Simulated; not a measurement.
# AlFe3 (Fm-3m): equation of state

One table from this session's results is given with a row withheld; the runs are named, their logs left out.

Program: an electronic-structure code. Level of theory: DFT PBE, scalar-relativistic, plane waves, PAW. These are calculated values, not measurements.

Spin polarisation is switched off on purpose; where the compound carries moments, volume, stiffness and gap are then not the real material's.

## The system as given

It takes space group Fm-3m (No. 225, cubic). Conventional cell: a = 5.617 Å, b = 5.617 Å, c = 5.617 Å, α = 90.00°, β = 90.00°, γ = 90.00°. Al (site symmetry m-3m) is surrounded by 8 Fe at 2.43 Å. Around Fe (site symmetry m-3m) lie 8 Fe at 2.43 Å. Fe (site symmetry -43m) is surrounded by 4 Al at 2.43 Å and 4 Fe at 2.43 Å.

Structure file:

```
CELL_PARAMETERS angstrom
0.00000 2.80852 2.80852
2.80852 0.00000 2.80852
2.80852 2.80852 0.00000
ATOMIC_POSITIONS crystal
Al 0.00000 0.00000 0.00000
Fe 0.50000 0.50000 0.50000
Fe 0.25000 0.25000 0.25000
Fe 0.75000 0.75000 0.75000
```

An earlier run at PBE left this cell at 11.077 Å³/atom and -0.01 GPa (12×12×12 mesh).

Volume factors to run: 0.980, 1.020, 0.960, 1.040.

The first run:

input.yaml

```yaml
crystal:
  lattice:
    - [0.0, 2.7896702946, 2.7896702946]
    - [2.7896702946, 0.0, 2.7896702946]
    - [2.7896702946, 2.7896702946, 0.0]
  atoms:
    - { symbol: Al, position: [0.0, 0.0, 0.0] }
    - { symbol: Fe, position: [0.5, 0.5, 0.5] }
    - { symbol: Fe, position: [0.25, 0.25, 0.25] }
    - { symbol: Fe, position: [0.75, 0.75, 0.75] }
basis:
  ecutwfc: 420
  ecutrho_ratio: 4
kpoints:
  mp_grid: { grid: [12, 12, 12] }
hamiltonian:
  xc: pbe
scf:
  occupations: { method: gaussian, width: 0.05 }
output:
  forces: true
  stress: true
  eigenvalues: true
```

Launch:

```sh
$ dft run input.yaml --threads 1 --pin off --max-ram 2560MiB --backend cpu --events-out ev --progress --plain --runs-dir out
```

Among the steps run: Scaling the volume by 0.980; Volume × 1.020; Volume × 0.960; Volume × 1.040.

One table of the session follows, with a row left open; its other results are not shown here.

It belongs to the step «Energy and pressure against volume». 

```
volume (Å³/atom)  energy (meV/atom)  pressure (GPa)
          10.633              13.09            9.91
          10.855                  ?               ?
          11.077               0.00           -0.01
          11.298               3.03           -4.22
          11.520              11.57           -8.00
```

Estimate the missing values for volume (Å³/atom) = 10.855.

Worked estimate for «energy (meV/atom)». A straight line through the neighbours (10.633, 13.09) and (11.077, 0.00) gives 13.09 + (0.00 − 13.09) × (10.855 − 10.633) / (11.077 − 10.633) = 6.54; a parabola fitted to 3 rows on both sides gives 3.34.

The run gave: energy (meV/atom): 3.12; pressure (GPa): 4.68. In «energy (meV/atom)» the line misses by +3.42 and the parabola by +0.22.

Cost: 5 of the runs behind this (inputs of 4 atoms) took 4.4 to 70 s of wall time each (median 4.4 s), on one thread of Intel Xeon Platinum 8175M (Skylake/Cascade Lake). The hosts were shared, and the program was a development build.
